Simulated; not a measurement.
# CoSi: relaxing the atoms, phonons and relaxing cell and atoms

The task, for CoSi: 4 runs in a chain (relaxing the atoms, phonons and relaxing cell and atoms).

Program: an electronic-structure code. Level of theory: DFT PBEsol, scalar-relativistic, plane waves, PAW. These are calculated values, not measurements.

**Experimental background.**

Single-crystal X-ray diffraction on vapour-transport-grown CoSi gives a = 4.433 ± 0.004 Å and a cell volume of 87.1 ± 0.2 Å³ at 100 K, and a volume of 86.61 ± 0.09 Å³ at 300 K [2]. The apparent contraction on warming runs against normal thermal expansion. The 300 K volume is the doubtful one, being unusually small beside the roughly 88 Å³ usual at room temperature. Inelastic neutron scattering at 40 K on floating-zone crystals places the optical modes at Γ at 23.2 (A), 25.7 (E), 28.0 (T), 30.5 (T), 38.2 (T), 38.7 (E), 43.3 (T), 45.5 (A) and 52.5 meV (T), where A, E and T denote one-, two- and threefold degeneracy; at R the lowest and highest modes lie at 20.7 and 52.7 meV, all ±0.5 meV [1]. A Raman peak near 200 cm⁻¹ (about 25 meV), seen in a flash-lamp-annealed film on silicon that also contains Co₂Si, is ascribed to CoSi [9]; it falls between the lowest A and E modes. Magnetometry on crystals from several laboratories leads to a diamagnetic susceptibility from 5.5 to 450 K for a hypothetical crystal free of defects and magnetic impurities [7].

Photoemission at 25 K on cleaved (001) surfaces puts the double Weyl node at R about 0.1 eV below the Fermi level and the top of the highest occupied band at M about 0.12 eV below it [4]. At Γ, the nearly flat middle spin-1 branch lies 5 ± 5 meV below the Fermi level, and the top of the lower branch, from fits assuming linear dispersion, 20 ± 20 meV below [4]. The lower double Weyl branches split by up to about 0.4 eV midway between Γ and R [4]. The upper bound of about 2 meV drawn from quantum oscillations concerns a different quantity, the spin–orbit-induced splitting along Γ–R near the Fermi level [6]. The low-temperature optical conductivity has a kink near 1600 cm⁻¹ (0.2 eV), where further interband transitions set in, and at 10 K a peak at 0.56 eV, tentatively assigned to nearly parallel bands [5]; the peak is therefore not a gap. With the field along [111], Shubnikov–de Haas frequencies in flux-grown crystals are 566 and 668 T for the R-centred electron pockets (α, β) and 153 and 208 T for Γ-centred sheets; de Haas–van Alphen data with the field along [110] add a small Γ-centred hole pocket at 20 ± 1 T [3]. The α and β cyclotron masses are 0.94 and 0.95 mₑ from Nernst oscillations but 1.2 and 1.3 mₑ from thermopower oscillations [6], so the choice of signal matters more than the difference between orbits. Electron–phonon coupling raises such masses above the bare band values. The conductivity of an arc-melted polycrystal at 300 K is about 5.2 × 10⁵ Ω⁻¹ m⁻¹ [8], equivalent to a resistivity of about 1.9 µΩ m, within the range of roughly 1–2 µΩ m found in general for the single crystals of another study at room temperature [6].

Sources

[1] "Chern numbers of topological phonon band crossing determined with inelastic neutron scattering" (2022, arXiv:2207.12142)
[2] "Discovery of topological chiral crystals with helicoid arc states" (2018, arXiv:1812.04466)
[3] "Fermi surface of the chiral topological semimetal CoSi" (2024, arXiv:2405.04256)
[4] "Observation of Chiral Fermions with a Large Topological Charge and and Associated Fermi-Arc Surface States in CoSi" (2018, arXiv:1809.01312)
[5] "Optical signatures of multifold fermions in the chiral topological semimetal CoSi" (2020, arXiv:2005.01581)
[6] "Crystal growth and quantum oscillations in the topological chiral semimetal CoSi" (2019, arXiv:1904.00630)
[7] "Studying the Magnetic Properties of CoSi Single Crystals" (2014, arXiv:1411.6242)
[8] "Experimental and computational approaches to study the high temperature thermoelectric properties of novel topological semimetal CoSi" (2021, arXiv:2111.02189)
[9] "B20 Weyl Semimetal CoSi Film Fabricated by Flash-Lamp Annealing" (2023, doi:10.1021/acsami.3c05634)

The values used for the comparison:

From “Near coincidence of metal-insulator transition and quantum critical fluctuations: Electronic ground state and magnetic order in Fe1-xCoxSi”, 2023, arxiv:2303.13999, for a powder of CoSi at 300 K: lattice constant a 4.4423 ± 0.0005 Å.

The results are compared with them further down.

## Step 1: Starting point

Symmetry: P2_13, No. 198, cubic system. Conventional cell: a = 4.445 Å, b = 4.445 Å, c = 4.445 Å, α = 90.00°, β = 90.00°, γ = 90.00°. Co (site symmetry 3) has 7 Si at 2.32 to 2.45 Å as nearest neighbours. Si (site symmetry 3) is surrounded by 7 Co at 2.32 to 2.45 Å.

Coordinates:

```cif
data_structure
_symmetry_space_group_name_H-M 'P 1'
_symmetry_Int_Tables_number 1
_cell_length_a 4.4450
_cell_length_b 4.4450
_cell_length_c 4.4450
_cell_angle_alpha 90.000
_cell_angle_beta 90.000
_cell_angle_gamma 90.000
_cell_volume 87.82
loop_
_atom_site_label
_atom_site_type_symbol
_atom_site_fract_x
_atom_site_fract_y
_atom_site_fract_z
_atom_site_occupancy
Co1 Co 0.14400 0.14400 0.14400 1
Co2 Co 0.64400 0.35600 0.85600 1
Co3 Co 0.85600 0.64400 0.35600 1
Co4 Co 0.35600 0.85600 0.64400 1
Si1 Si 0.84300 0.84300 0.84300 1
Si2 Si 0.34300 0.65700 0.15700 1
Si3 Si 0.15700 0.34300 0.65700 1
Si4 Si 0.65700 0.15700 0.34300 1
```

## Step 2: Relaxing the atoms: CoSi, no spin

input.yaml

```yaml
crystal:
  lattice:
    - [4.445, 0.0, 0.0]
    - [0.0, 4.445, 0.0]
    - [0.0, 0.0, 4.445]
  atoms:
    - { symbol: Co, position: [0.144, 0.144, 0.144] }
    - { symbol: Co, position: [0.644, 0.356, 0.856] }
    - { symbol: Co, position: [0.856, 0.644, 0.356] }
    - { symbol: Co, position: [0.356, 0.856, 0.644] }
    - { symbol: Si, position: [0.843, 0.843, 0.843] }
    - { symbol: Si, position: [1.343, -0.343, 0.157] }
    - { symbol: Si, position: [0.157, 1.343, -0.343] }
    - { symbol: Si, position: [-0.343, 0.157, 1.343] }
scf:
  occupations: { method: fermi_dirac, width: 0.05 }
output:
  forces: true
  stress: true
  write_density: true
  write_potential: true
  elf: true
  volumetric_format: npy
hamiltonian:
  xc: pbesol
relax:
  f_tol: 0.003
kpoints:
  mp_grid: { grid: [8, 8, 8] }
```

On the command line:

```sh
$ dft run input.yaml --threads 8 --pin off --max-ram 16384MiB --backend cpu --events-out ev --progress --plain --runs-dir out
```

Output, shortened:

```text
Warning: output.stress: scf.convergence.dr2_threshold = 9e-9 eV (the default of a walk held to its f_tol) is looser than the 8e-10 eV advised for a printed stress (1e-10 eV for each atom of the cell: 8). What an SCF threshold leaves in a stress goes as its square root, and in the free [...]
Warning: RAYON_NUM_THREADS=8 ignored (pool sized by the plan → 8); use --threads N
[...]
Pseudopotentials: kind: paw
Pseudopotential: Co, paw, valence charge 17, recommended cutoff 420 eV (normal), Co.paw
Pseudopotential: Si, paw, valence charge 4, recommended cutoff 420 eV (normal), Si.paw
Functional definition: PBEsol
[...]
Crystal: 8 atoms, lattice volume = 87.824 Å³
Basis set: ecut = 420 eV, 1743 PW (Γ), exchange–correlation on 60×60×60 points (8 copies of the dense FFT grid, shifted against one another)
Bands: 51, of which v1, the nominal top of the filled ones, is band 42 counted from 1 (41 counted from 0)
Symmetry: 12 space group operations
Space group: P213 (ITA 198), of the structure as read, at distance tolerance 4.4e-5 Å
k-points: 45 of 512 (time reversal used)
[...]
SCF iter   1: F=—  HF=-22863.701087 eV  |F-HF|=—  |Δ(HF+E_count)|=         —  Δρ=1.65e-2  dr2=1.11e-1  ethr=1.77e-3  ⟨swp⟩=6.7  Hψ=8937  notcnv=0  defer=9
[...]
relax step   1: F+E_penalty+E_count = -22863.68008641 eV  Δ(F+E_penalty+E_count) = +0.000e0 eV  max|allowed force component| = 1.857e-2 eV/Å  Δτ_max = 0.0000 Å  (6 SCF iters, dr2 threshold 2.25e-7 eV, accepted)
[...]
SCF converged after 6 iterations
Free energy (F): -22863.680248 eV
[...]
E sigma→0 (E₀):  -22863.673238 eV
Entropy (-TS):   -0.014019 eV (-1.752 meV/atom)
Fermi energy:    16.412792 eV
[...]
--- Forces (eV/Å), atoms counted from 1 ---
  atom   1  Co    -0.00048803    -0.00048803    -0.00048803
  atom   2  Co    -0.00048803     0.00048803     0.00048803
  atom   3  Co     0.00048803    -0.00048803     0.00048803
  atom   4  Co     0.00048803     0.00048803    -0.00048803
  atom   5  Si    -0.00009455    -0.00009455    -0.00009455
  atom   6  Si    -0.00009455     0.00009455     0.00009455
  atom   7  Si     0.00009455    -0.00009455     0.00009455
  atom   8  Si     0.00009455     0.00009455    -0.00009455
[...]
--- Stress (GPa, compression-positive) ---
       -8.812692      -0.000000       0.000000
       -0.000000      -8.812692       0.000000
        0.000000       0.000000      -8.812692
  P = ⅓ Tr σ = -8.8127 GPa (-88.127 kbar)
--- Band table (eV; the first three rows and the last of 45) ---
[...]
--- Relaxed structure (3 steps of the walk, 3 accepted, 0 SCFs on fresh bases) ---
  F+E_penalty+E_count = -22863.68024785 eV   max|allowed force component| = 4.880e-4 eV/Å
  atoms:
    - { symbol: Co, position: [0.14403352983384177, 0.14403352983384177, 0.14403352983384177] }
    - { symbol: Co, position: [0.6440335298338419, 0.35596647016615823, 0.8559664701661582] }
    - { symbol: Co, position: [0.8559664701661582, 0.6440335298338419, 0.35596647016615823] }
    - { symbol: Co, position: [0.35596647016615823, 0.8559664701661582, 0.6440335298338419] }
    - { symbol: Si, position: [0.842678209925275, 0.842678209925275, 0.842678209925275] }
    - { symbol: Si, position: [1.342678209925275, -0.342678209925275, 0.15732179007472513] }
    - { symbol: Si, position: [0.15732179007472513, 1.342678209925275, -0.342678209925275] }
    - { symbol: Si, position: [-0.342678209925275, 0.15732179007472513, 1.342678209925275] }
```

Run time: 6.7 s. Hardware: 8 threads of Arm Neoverse V2, shared host; peak memory 0.65 GiB.

Relaxation path:

```csv
step,E - E(step 1) (eV/cell),largest force component (eV/Å)
1,0.0000,0.0186
2,-0.0001,0.0123
3,-0.0002,0.0005
```

Step 1 is the start.

Density in a lattice plane of the grid's cell (edges 4.45 and 4.45 Å, at 0.144 of the third edge), which holds Co and Si.

Ten even steps from '0' (0.07 e/Å³) to '9' (43.76 e/Å³):
```
000000000000000000000000
000000000000000000000000
000000000000000000000000
000000000000000000000000
000000000000000000000000
000000000000000000000000
000000000000000000000000
000000000000000000000000
000000000000000000000000
000000000000000000000000
000000000000000000000000
000000000000000000000000
000000000000000000000000
000000000000000000000000
001211000000000000000000
013653100000000000000000
015995200000000000000000
014773100000000000000000
001221000000000000000000
000000000000000000000000
```
Columns run along the first of these edges and rows up along the second, over one cell in 24 and 20 even steps from the bottom left corner. Atoms in the plane (fractional): Co at (0.14, 0.14), Si at (0.66, 0.34).

ELF in the same plane.

Ten even steps from ' ' (0.14) to '@' (0.97):
```
                  ......        ......::::--::..
::..............::....            ....::--------
----------------::::....          ....::--------
======++++++====--::::..          ....::------==
====++++++++++==----::....        ....::::------
--====++++**++==----::::............::::::::::::
::--==++++**++++----::::::::--------::::......::
::--==++****++++----::::--====++====--::........
::--==++****++==--------==++++++++++==--::......
::--==++++++++==----====++++++====--------::::..
::------====------====++++==--::....::--------::
::..........::::--==++++==::......  ..::======--
..            ..::==++++==::..::--....--++++==--
    ........    ..--++**++::..........==****==::
..::==++++==::    ::==****==::......--++**++--..
..==##@@@@##==..  ..--++**++==----==++++++==..  
::**@@@@@@@@++::  ..::==++++++++++++++++==::    
..++%%@@@@%%==..    ..--====++++++++====--..    
  ::++****++::      ..::::--------------::..    
    ..::::..        ..............::::::::::..  
```
Columns run along the first of these edges and rows up along the second, over one cell in 24 and 20 even steps from the bottom left corner. Atoms in the plane (fractional): Co at (0.14, 0.14), Si at (0.66, 0.34).

Both are smooth fields of the valence electrons: close to the nuclei they are not physical.

The highest ELF values outside the cores: 0.69 on the Si–Co line, 0.9 Å from Si; 0.69 beside Si, off the lines to its neighbours, 0.9 Å from Si.

## Step 3: Phonons

It takes the final geometry of step 2.

input.yaml

```yaml
crystal:
  lattice:
    - [4.445, 0.0, 0.0]
    - [0.0, 4.445, 0.0]
    - [0.0, 0.0, 4.445]
  atoms:
    - { symbol: Co, position: [0.1440335298, 0.1440335298, 0.1440335298] }
    - { symbol: Co, position: [0.6440335298, 0.3559664702, 0.8559664702] }
    - { symbol: Co, position: [0.8559664702, 0.6440335298, 0.3559664702] }
    - { symbol: Co, position: [0.3559664702, 0.8559664702, 0.6440335298] }
    - { symbol: Si, position: [0.8426782099, 0.8426782099, 0.8426782099] }
    - { symbol: Si, position: [1.3426782099, -0.3426782099, 0.1573217901] }
    - { symbol: Si, position: [0.1573217901, 1.3426782099, -0.3426782099] }
    - { symbol: Si, position: [-0.3426782099, 0.1573217901, 1.3426782099] }
scf:
  occupations: { method: fermi_dirac, width: 0.05 }
output: {}
hamiltonian:
  xc: pbesol
phonons:
  method: dfpt
  rigid_motions: translations
  eigenvectors: true
kpoints:
  mp_grid: { grid: [8, 8, 8] }
```

On the command line:

```sh
$ dft run input.yaml --threads 8 --pin off --max-ram 16384MiB --backend cpu --events-out ev --progress --plain --runs-dir out
```

Output, shortened:

```text
Warning: RAYON_NUM_THREADS=8 ignored (pool sized by the plan → 8); use --threads N
[...]
[... 4 set-up lines as earlier in the session ...]
[...]
Crystal: 8 atoms, lattice volume = 87.824 Å³
Basis set: ecut = 420 eV, 1743 PW (Γ), exchange–correlation on 60×60×60 points (8 copies of the dense FFT grid, shifted against one another)
Bands: 51, of which v1, the nominal top of the filled ones, is band 42 counted from 1 (41 counted from 0)
[... 1 set-up line as earlier in the session ...]
k-points: 260 of 512 (irreducible under 1 space group operation, time reversal used)
[...]
SCF iter   1: F=—  HF=-22863.701302 eV  |F-HF|=—  |Δ(HF+E_count)|=         —  Δρ=1.65e-2  dr2=1.10e-1  ethr=1.77e-3  ⟨swp⟩=6.7  Hψ=51606  notcnv=0  defer=41
[...]
SCF converged after 10 iterations
Free energy (F): -22863.680248 eV
[...]
E sigma→0 (E₀):  -22863.673238 eV
Entropy (-TS):   -0.014019 eV (-1.752 meV/atom)
Fermi energy:    16.412791 eV
[...]
--- Band table (eV; the first three rows and the last of 260) ---
[...]
--- Phonons (Γ-DFPT): 2 representative perturbations + reference, on 260 of 512 k-points (Σ response iterations 7) ---
  k mesh reduced under 1 symmetry operation, with k and −k counted as one. Each operation leaves every solved perturbation unchanged. A smaller set is not used because it would not reduce the number of displacements times k-points to solve
  ASR residual: 5.362e-4 → 0.000e0 eV/Å²; symmetrization residual: 2.117e-6 eV/Å²
  ASR residual per site (eV/Å²): 5.36e-4 5.36e-4 5.36e-4 5.36e-4 3.93e-5 3.93e-5 3.93e-5 3.93e-5
  Γ frequencies (cm⁻¹): 0.00 0.00 0.00 174.66 207.17 207.17 223.15 223.15 223.15 239.07 239.07 239.07 296.91 296.91 296.91 300.18 300.18 338.33 338.33 338.33 352.78 409.00 409.00 409.00
  non-analytic LO–TO correction: not included (Born effective charges unavailable; polar crystals: no LO–TO splitting at Γ)
```

Wall time 56 s (8 threads of Arm Neoverse V2, shared host); peak memory 4 GiB.

Optical levels at the zone centre, without the three acoustic modes (i: imaginary):

| cm⁻¹ | modes |
| --- | --- |
| 175 | 1 |
| 207 | 2 |
| 223 | 3 |
| 239 | 3 |
| 297 | 3 |
| 300 | 2 |
| 338 | 3 |
| 353 | 1 |
| 409 | 3 |

Displacements in the lowest optical mode (175 cm⁻¹), eigenvector over the root of the mass, scaled so that the longest move is 1.

| atom | x | y | z |
| --- | --- | --- | --- |
| Co1 | -0.58 | -0.58 | -0.58 |
| Co2 | -0.58 | 0.58 | 0.58 |
| Co3 | 0.58 | -0.58 | 0.58 |
| Co4 | 0.58 | 0.58 | -0.58 |
| Si5 | -0.06 | -0.06 | -0.06 |
| Si6 | -0.06 | 0.06 | 0.06 |
| Si7 | 0.06 | -0.06 | 0.06 |
| Si8 | 0.06 | 0.06 | -0.06 |

Displacements in the highest mode (409 cm⁻¹), eigenvector over the root of the mass, scaled so that the longest move is 1. It is one member of a degenerate level, so its direction within the level is arbitrary.

```csv
atom,x,y,z
Co1,0.16,0.02,0.00
Co2,-0.01,0.06,-0.14
Co3,0.02,0.14,0.04
Co4,0.13,0.10,-0.09
Si5,-0.31,-0.21,-0.39
Si6,-0.01,0.22,0.15
Si7,0.26,-0.13,0.06
Si8,-0.58,-0.55,0.60
```

[end of part 1 of 2]
